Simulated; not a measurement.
Settings compared: Ba₃PbO

input.yaml:

```yaml
crystal:
  lattice:
    - [5.541568, 0.0, 0.0]
    - [0.0, 5.541568, 0.0]
    - [0.0, 0.0, 5.541568]
  atoms:
    - { symbol: Pb, position: [0.5, 0.5, 0.5] }
    - { symbol: Ba, position: [0.5, 0.0, 0.0] }
    - { symbol: Ba, position: [0.0, 0.5, 0.0] }
    - { symbol: Ba, position: [0.0, 0.0, 0.5] }
    - { symbol: O, position: [0.0, 0.0, 0.0] }
  symmetry: { tolerance: 0.0003 }
kpoints:
  mp_grid: { grid: [3, 3, 3], shift: [0, 0, 0] }
magnetization:
  spin_polarized: false
scf:
  occupations: { method: gaussian, width: 0.0411 }
hamiltonian:
  pseudopotentials: { kind: paw }
  xc: pbe
basis:
  ecutwfc: 420
output:
  forces: true
  stress: true
  eigenvalues: true
```

Run with:

```bash
dft run input.yaml --threads 1 --pin off --max-ram 2560MiB --backend cpu --events-out ev --progress --plain --runs-dir out
```

Origin of the cell: a database entry, scaled a little.

Output of this run (shortened):

```
Pseudopotentials: kind: paw
Pseudopotential: Pb, paw, valence charge 14, recommended cutoff 420 eV (normal), Pb.paw
Pseudopotential: Ba, paw, valence charge 10, recommended cutoff 420 eV (normal), Ba.paw
Pseudopotential: O, paw, valence charge 6, recommended cutoff 420 eV (normal), O.paw
Functional definition: PBE
  exchange = pbe_x(kappa = kappa, mu = beta*pi^2/3)
  correlation = pbe_c(beta = beta)
Crystal: 5 atoms, lattice volume = 170.176 Å³
Basis set: ecut = 420 eV, 3287 PW (Γ), exchange–correlation on 80×80×80 points (8 copies of the dense FFT grid, shifted against one another)
Bands: 30, of which v1, the nominal top of the filled ones, is band 25 counted from 1 (24 counted from 0)
Symmetry: 48 space group operations
Space group: Pm-3m (ITA 221), of the structure as read, at distance tolerance 1.7e-3 Å
[… 7 lines left out …]
Initial density: superposition of atomic densities (neutral atoms: chi_scale 0, normalization atom), corrected by the library's trained network
Functional: x = pbe(κ = 0.804, μ = 0.219515), c = pbe(β = 0.066725)
SCF iter   1: F=—  HF=-30326.873326 eV  Δρ=1.24e-3  dr2=4.10e-3
SCF iter   2: F=—  HF=-30326.873347 eV  Δρ=9.33e-4  dr2=1.50e-3  defer=1
SCF iter   3: F=—  HF=-30326.873300 eV  Δρ=3.85e-4  dr2=5.22e-4  defer=1
SCF iter   4: F=—  HF=-30326.873339 eV  Δρ=1.52e-4  dr2=8.38e-5  defer=1
SCF iter   5: F=—  HF=-30326.873372 eV  Δρ=5.34e-5  dr2=1.72e-5  defer=1
SCF iter   6: F=—  HF=-30326.873370 eV  Δρ=2.24e-5  dr2=2.31e-6  defer=1
SCF iter   7: F=—  HF=-30326.873370 eV  Δρ=1.03e-5  dr2=6.42e-7  defer=1
SCF iter   8: F=-30326.873370 eV  HF=-30326.873370 eV  Δρ=9.02e-7  dr2=1.11e-9
SCF 1 converged in 8 iterations: F = -30326.873370 eV  dr2 = 1.11e-9
SCF converged after 8 iterations
Free energy (F): -30326.873370 eV
Harris-Foulkes:  -30326.873370 eV  (|F-HF|=1.13e-10)
Internal energy: -30326.871021 eV  (E = F + TS)
E sigma→0 (E₀):  -30326.872196 eV
Entropy (-TS):   -0.002348 eV (-0.470 meV/atom)
Fermi energy:    9.263335 eV
--- Per-component energies (eV) ---
  E_band       = -196.580597
  E_kinetic    = 971.322976
  E_local      = -2486.078131  (includes V_loc(G=0)·N_el)
  E_nonlocal   = 568.420395
  E_hartree    = 933.992152
  E_xc         = -799.154804
  E_vxc        = -634.458246  (∫ρ·V_xc dr)
  E_paw        = -26244.496829  (= ΣΔE_a)
  E_vpaw       = -483.773688  (= ΣTr[D̂ρ^β])
  E_aug_tail   = 0.002422  (compensation charges beyond the density's cutoff)
  E_ewald      = -3270.879204
  E_smearing   = -0.002348  (= −TS)
  Σ components = -30326.873370   (vs F -30326.873370, Δ=0.00e0)
--- Forces (eV/Å), atoms counted from 1 ---
  atom   1  Pb     0.000000     0.000000    -0.000000
  atom   2  Ba     0.000000    -0.000000     0.000000
  atom   3  Ba     0.000000     0.000000    -0.000000
  atom   4  Ba     0.000000     0.000000     0.000000
  atom   5  O     -0.000000     0.000000    -0.000000
  max |Σ_I F_I| component: 0.0 eV/Å
--- Stress (GPa, compression-positive) ---
       -0.590438       0.000000       0.000000
        0.000000      -0.590438       0.000000
       -0.000000       0.000000      -0.590438
  P = ⅓ Tr σ = -0.5904 GPa (-5.904 kbar)
```

The same input was run again with these changes:

1. `basis.ecutwfc` 420 → "600 eV"
2. `scf.occupations.method` gaussian → fermi_dirac; `scf.occupations.width` 0.0411 → 0.05
3. `accuracy` default → high; `scf.convergence.dr2_threshold` default → 1.0e-08; `scf.mixing.algorithm` default → broyden; `scf.mixing.beta` default → 0.7; `scf.mixing.ndim` default → 8
4. `hamiltonian.hubbard` default → { sites: [{ species: Pb, l: f, u_eff: 4.0 }] }; `scf.max_iter` default → 80

```json
{"run": "base", "end": "converged", "SCF iterations": "8", "P (GPa)": "-0.59", "max force component (eV/Å)": "0.000", "moment (μB)": "–", "ΔE(σ→0) (meV/atom)": "0"}
{"run": "1", "end": "converged", "SCF iterations": "8", "P (GPa)": "-0.59", "max force component (eV/Å)": "0.000", "moment (μB)": "–", "ΔE(σ→0) (meV/atom)": "-1.41"}
{"run": "2", "end": "converged", "SCF iterations": "8", "P (GPa)": "-0.59", "max force component (eV/Å)": "0.000", "moment (μB)": "–", "ΔE(σ→0) (meV/atom)": "-0.41"}
{"run": "3", "end": "converged", "SCF iterations": "8", "P (GPa)": "-0.59", "max force component (eV/Å)": "0.000", "moment (μB)": "–", "ΔE(σ→0) (meV/atom)": "0.00"}
{"run": "4", "end": "input refused", "SCF iterations": "0", "P (GPa)": "–", "max force component (eV/Å)": "–", "moment (μB)": "–", "ΔE(σ→0) (meV/atom)": "–"}
```

Energies are compared only where functional, datasets, charge and starting cell are the same.

Caveats of the base run: no spin, though holes on the anions or broken bonds may carry moments; no spin-orbit coupling, though heavy elements are present; the k mesh is coarse if the cell is a metal.

The base run took 2 s on 1 thread of Intel(R) Xeon(R) Platinum 8488C (Sapphire Rapids), with other jobs on the host, peak memory 0.42 GiB, from the program's own first density.
